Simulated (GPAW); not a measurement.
# FeP2 (Pnnm) in GPAW: single point with LDA

Aim: the single point of FeP2 with LDA.

All numbers are computed with GPAW 26.7.0; they aren't measurements. Logs are shortened: lines on timing, memory, paths and dates and some standing lists are left out, and cuts for length are marked. The log counts tension as positive stress, the text compression.

## (1) The structure

It takes space group Pnnm (No. 58, orthorhombic). Conventional cell: a = 4.918 Å, b = 5.627 Å, c = 2.715 Å, α = 90.00°, β = 90.00°, γ = 90.00°. Fe (site symmetry 2/m) has 6 P at 2.24 Å as nearest neighbours. P (site symmetry m) is surrounded by 1 P at 2.23 Å and 3 Fe at 2.24 Å.

The cell comes from a database or a generator and needn't be the stable form of this composition.

## (2) Single point, LDA, collinear spin, ferromagnetic start

The input, run.py:

```python
from ase import Atoms
from ase.dft.bandgap import bandgap
from ase.io import write
from ase.units import GPa
from gpaw import GPAW, PW

atoms = Atoms(['Fe', 'Fe', 'P', 'P', 'P', 'P'],
              cell=[[4.91822373, 0.0, 0.0],
                    [0.0, 5.62703023, 0.0],
                    [0.0, 0.0, 2.71536528]],
              scaled_positions=[[0.0, 0.0, 0.0],
                                [0.5, 0.5, 0.5],
                                [0.82900046, 0.63059965, 0.0],
                                [0.17099954, 0.36940035, 0.0],
                                [0.67099954, 0.13059965, 0.5],
                                [0.32900046, 0.86940035, 0.5]],
              pbc=True)
atoms.set_initial_magnetic_moments([4.0, 4.0, 0.0, 0.0, 0.0, 0.0])

calc = GPAW(mode=PW(450),
            xc='LDA',
            kpts={'size': (5, 4, 8), 'gamma': True},
            occupations={'name': 'fermi-dirac', 'width': 0.05},
            nbands=36,
            maxiter=120,
            txt='gpaw.txt')
atoms.calc = calc
energy = atoms.get_potential_energy()
forces = atoms.get_forces()
stress = atoms.get_stress()
calc.write('gs.gpw')
write('result.traj', atoms)
print(f'Energy: {energy:.6f} eV')
print('Forces (eV/A):')
print(forces.round(4))
print('Stress (GPa):', (stress / GPa).round(3))
print('Moments:', calc.get_magnetic_moments().round(3))
print('Fermi level:', round(calc.get_fermi_level(), 4), 'eV')
print(f'Gap: {bandgap(calc)[0]:.4f} eV, direct: {bandgap(calc, direct=True)[0]:.4f} eV')
```

Potentials or basis: the program's PAW data sets (release 1.2.1) made for this functional, pw.

The run is started by

```sh
OMP_NUM_THREADS=1 python run.py
```

gpaw.txt:

```text
__  _  _
 | _ |_)|_||  |
 |__||  | ||/\| - 26.7.0

Input parameters:
  mode=PW(ecut=450.00000000000006),
  kpts=MonkhorstPack(size=(5, 4, 8), gamma=True),
  maxiter=120,
  nbands=36,
  occupations=Occupations(name='fermi-dirac', width=0.05),
  xc=XC(name='LDA')

Diagonalizing LCAO Hamiltonian
Converting LCAO to pw mode
    .-----------.
   /|           |
  / |   P       |
 *  .---Fe------.
 | /     P   P /
 |/ P         /
 Fe----------*

Atoms  # Å, Bohr magnetons
|   | symbol |        x |        y |        z |    initial magnetic moments |
|---|--------|----------|----------|----------|-----------------------------|
| 0 |     Fe | 0.000000 | 0.000000 | 0.000000 | ( 0.0000,  0.0000,  4.0000) |
| 1 |     Fe | 2.459112 | 2.813515 | 1.357683 | ( 0.0000,  0.0000,  4.0000) |
| 2 |      P | 4.077210 | 3.548403 | 0.000000 | ( 0.0000,  0.0000,  0.0000) |
| 3 |      P | 0.841014 | 2.078627 | 0.000000 | ( 0.0000,  0.0000,  0.0000) |
| 4 |      P | 3.300126 | 0.734888 | 1.357683 | ( 0.0000,  0.0000,  0.0000) |
| 5 |      P | 1.618098 | 4.892142 | 1.357683 | ( 0.0000,  0.0000,  0.0000) |

Unit cell  # Å
| periodic |        x |        y |        z |  lengths |    angles |
|----------|----------|----------|----------|----------|-----------|
|      yes | 4.918224 | 0.000000 | 0.000000 | 4.918224 | 90.000000 |
|      yes | 0.000000 | 5.627030 | 0.000000 | 5.627030 | 90.000000 |
|      yes | 0.000000 | 0.000000 | 2.715365 | 2.715365 | 90.000000 |

Number of symmetries: 4
Symmetry operations  # r_c * U_cc + t_c -> r_c
|   | kind |            matrix            |
|---|------|------------------------------|
| 0 |  E   |  1, 0, 0,  0, 1, 0,  0, 0, 1 |
| 1 |  σ   |  1, 0, 0,  0, 1, 0,  0, 0,-1 |
| 2 |  C2  | -1, 0, 0,  0,-1, 0,  0, 0, 1 |
| 3 |  i   | -1, 0, 0,  0,-1, 0,  0, 0,-1 |

BZ-sampling:
  Number of BZ points: 160
  Number of IBZ points: 55

  Monkhorst-Pack size: [5, 4, 8]
  Monkhorst-Pack shift: [0.0, 0.125, 0.0625]

K-points  # in reciprocal-cell coordinates
|     |                                coordinates |     weight |
|-----|--------------------------------------------|------------|
|   0 | (  0.00000000,   0.00000000,   0.00000000) | 0.00625000 |
|   1 | (  0.00000000,   0.00000000,   0.12500000) | 0.01250000 |
|   2 | (  0.00000000,   0.00000000,   0.25000000) | 0.01250000 |
|   3 | (  0.00000000,   0.00000000,   0.37500000) | 0.01250000 |
|   4 | (  0.00000000,   0.00000000,   0.50000000) | 0.00625000 |
|   5 | (  0.00000000,   0.25000000,   0.00000000) | 0.01250000 |
|   6 | (  0.00000000,   0.25000000,   0.12500000) | 0.02500000 |
|   7 | (  0.00000000,   0.25000000,   0.25000000) | 0.02500000 |
|   8 | (  0.00000000,   0.25000000,   0.37500000) | 0.02500000 |
|   9 | (  0.00000000,   0.25000000,   0.50000000) | 0.01250000 |
| ... |                                            |            |
|  54 | (  0.40000000,   0.50000000,   0.50000000) | 0.01250000 |

Plane wave coefficients: 1668
Cutoff: 450.00000000000006 eV

Spin-components: 2 (collinear spins)
Bands:           36
Projectors:      32
Spin-degeneracy: 1
Datatype:        complex128

Parallelization:
  kpt:    1
  domain: 1
  band:   1

Density:
  Valence electrons: 36.0
  Components: 2
  Grid points: [25 28 14]
  Charge: 0.0  # |e|

Potential:
  Grid points: [25 28 14]

species:
  Fe:
    name:    Iron
    Z:       26.0
    valence: 8
    core:    18
    charge:  0.0  # [|e|]
    compensation charges:
      type: gauss
      rc: 0.33  # [Å]
      lmax: 2
    cutoffs:
      filter: 2.06  # [Å]
      core: 2.67  # [Å]
    projectors
    | kind |    occ | energy [eV] | rcut [Å] |
    |------|--------|-------------|----------|
    |   4s |  2.000 |      -5.481 |    1.164 |
    |   4p |  0.000 |      -1.431 |    1.058 |
    |   3d |  6.000 |      -7.753 |    1.058 |
    |    s |        |      21.730 |    1.164 |
    |    p |        |      25.780 |    1.058 |
    |    d |        |      19.459 |    1.058 |

    Using partial waves for Fe as LCAO basis

  P:
    name:    Phosphorus
    Z:       15.0
    valence: 5
    core:    10
    charge:  0.0  # [|e|]
    compensation charges:
      type: gauss
      rc: 0.30  # [Å]
      lmax: 2
    cutoffs:
      filter: 1.69  # [Å]
      core: 1.81  # [Å]
    projectors
    | kind |    occ | energy [eV] | rcut [Å] |
    |------|--------|-------------|----------|
    |   3s |  2.000 |     -14.015 |    0.953 |
    |   3p |  3.000 |      -5.596 |    0.953 |
    |    s |        |      13.197 |    0.953 |
    |    p |        |      21.615 |    0.953 |
    |    d |        |       0.000 |    0.953 |

    Using partial waves for P as LCAO basis

Reference energy: -106206.301971  # eV

eigensolver:
  PPCG
  Converge bands: occupied
  niter=2

density mixing:
  MSR1-Mixer
  Pratt-step length: 0.05
  Maximum mixing coefficient: 0.75
  Old densities: 10
  SVD Regularization: 0.005
  Good broyden scale: 1.0
  Trust region scale: 1.0
  Backstep threshold: 4.0
  History deletion threshold: 6.0
  Fourier metric: weight=20.0, sigma=0.015

occupation numbers:
  Fermi-Dirac:
    width: 0.0500  # eV

poisson solver:
  ecut: 3600.0000000000005  # eV

xc functional:
  name: None

convergence criteria:
- Maximum [total energy] change in last 3 cyles: 0.0005 eV / valence electron
- Maximum integral of absolute [dens]ity change: 0.0001 electrons / valence electron
- Maximum integral of absolute [eigenst]ate change: 4e-08 eV^2 / valence electron
maximum number of iterations: 120

SCF iterations
|iter     | |      energy | eigst |  dens |  magmom |
|---------|-|-------------|-------|-------|---------|
|iter:   1| |  -46.287217 | +0.81 |       |  +8.0095|
|iter:   2| |  -46.238542 | -0.90 | -0.54 |  +7.7092|
|iter:   3| |  -48.090077 | -1.40 | -0.60 |  +5.1420|
|iter:   4| |  -48.234005 | -1.11 | -0.72 |  +2.0337|
|iter:   5| |  -52.051008 | -1.20 | -1.11 |  +0.8420|
|iter:   6| |  -48.829356 | -1.14 | -0.78 |  +0.6506|
|iter:   7| |  -48.690256 | -1.86 | -1.11 |  -0.0245|
|iter:   8| |  -48.649532 | -2.31 | -1.25 |  -0.5371|
|iter:   9| |  -48.667454 | -2.97 | -1.53 |  -0.1778|
|iter:  10| |  -48.666716c| -3.52 | -1.98 |  -0.0832|
|iter:  11| |  -48.667154c| -4.29 | -2.31 |  -0.0445|
|iter:  12| |  -48.667260c| -5.22 | -2.72 |  -0.0084|
|iter:  13| |  -48.667269c| -5.93 | -3.28 |  -0.0024|
|iter:  14| |  -48.667272c| -6.88 | -3.88 |  +0.0007|
|iter:  15| |  -48.667271c| -7.45c| -4.34c|  +0.0001|

Converged in 15 steps
Energy contributions relative to reference atoms: (reference = -106206.301971)

Energy contributions:
  Kinetic:          31.495163
  Coulomb:         -25.351797
  Zero:              0.216768
  External:          0.000000
  Xc:              -55.026774
  Entropy:          -0.001262
  Spinorbit:         0.000000
  ----------------------------
  Free energy:     -48.667902
  Extrapolated:    -48.667271

dipole moment: (-12.163328, -13.916287, -21.406986)  # |e|*Ang

Total magnetic moment: (0.000000, 0.000000, 0.000102)

Local magnetic moments
|        x |        y |         z |
|----------|----------|-----------|
| 0.000000 | 0.000000 |  0.000146 |  # Fe   0
| 0.000000 | 0.000000 | -0.000470 |  # Fe   1
| 0.000000 | 0.000000 |  0.000052 |  # P    2
| 0.000000 | 0.000000 |  0.000052 |  # P    3
| 0.000000 | 0.000000 |  0.000031 |  # P    4
| 0.000000 | 0.000000 |  0.000031 |  # P    5

Fermi level: 9.927
Eigenvalues  # (at kpt = [0.000, 0.000, 0.000])
| band index |      eig [eV] | occ [0-1] |      eig [eV] | occ [0-1] |
|------------|---------------|-----------|---------------|-----------|
|          0 |        -5.067 |     1.000 |        -5.067 |     1.000 |
|        ... |               |           |               |           |
|         10 |         7.663 |     1.000 |         7.663 |     1.000 |
|         11 |         8.121 |     1.000 |         8.121 |     1.000 |
|         12 |         8.324 |     1.000 |         8.324 |     1.000 |
|         13 |         8.393 |     1.000 |         8.393 |     1.000 |
|         14 |         9.039 |     1.000 |         9.039 |     1.000 |
|         15 |         9.321 |     1.000 |         9.321 |     1.000 |
[... 8 lines left out ...]
|         24 |        15.618 |     0.000 |        15.618 |     0.000 |
|         25 |        16.725 |     0.000 |        16.725 |     0.000 |
|        ... |               |           |               |           |
|         35 |        21.280 |     0.000 |        21.593 |     0.000 |

Gap: 0.356 eV
Transition (v -> c):
  (s=0, k=0, n=17, [0.00, 0.00, 0.00]) -> (s=1, k=2, n=18, [0.00, 0.00, 0.25])
Direct/indirect transitions are different
Direct gap: 0.619 eV
Transition at: (s=0->1, k=7, n=17, [0.00, 0.25, 0.25])

Forces  # eV/Ang
|        x |        y |       z |
|----------|----------|---------|
|  0.00000 |  0.00000 | 0.00000 |  # Fe   0
|  0.00000 |  0.00000 | 0.00000 |  # Fe   1
| -0.13899 |  0.29107 | 0.00000 |  # P    2
|  0.13899 | -0.29107 | 0.00000 |  # P    3
|  0.13856 |  0.29196 | 0.00000 |  # P    4
| -0.13856 | -0.29196 | 0.00000 |  # P    5

Stress tensor  # eV/Ang^3
|         x |         y |        z |
|-----------|-----------|----------|
|  0.035964 | -0.000001 | 0.000000 |
| -0.000001 |  0.054752 | 0.000000 |
|  0.000000 |  0.000000 | 0.044386 |

# Writing to gs.gpw (mode='')
```

Run time: 69 s. Hardware: 1 thread of AMD EPYC 9R45 (Zen 5), shared host; peak memory 0.28 GiB.

What came out:

```
Free energy            : -48.6679 eV
Pressure               : -7.2 GPa
Largest force          : 0.323 eV/Å
Band gap on the k mesh : 0.36 eV, indirect (least direct gap 0.62 eV)
Net moment             : 0.00 μB per cell
```

Forces in eV/Å, atoms in the order of the input:
```
Fe   0.000  0.000  0.000
Fe   0.000  0.000  0.000
P   -0.139  0.291  0.000
P    0.139 -0.291  0.000
P    0.139  0.292  0.000
P   -0.139 -0.292  0.000
```

Caveat: the cutoff is short for stress and forces, so pressures can be off by a GPa or more; the starting moments collapsed, and a magnetic state may lie lower; an odd mesh through Γ misses points on the zone boundary, where band edges often lie.

## (3) For comparison

An earlier run on the cell as given: functional PBEsol; potentials or basis PAW data sets generated in the run's folder for this functional; cutoff 600 eV; basis pw; k mesh 6 × 5 × 10; occupations fermi-dirac, width 0.05 eV; collinear spin, ferromagnetic start; starting moments [3.0, 3.0, 0.0, 0.0, 0.0, 0.0] μB.

* Pressure: -1.4 GPa
* Largest force: 0.293 eV/Å
* Band gap on the k mesh: 0.38 eV, indirect (least direct gap 0.67 eV)
* Net moment: 0.00 μB per cell
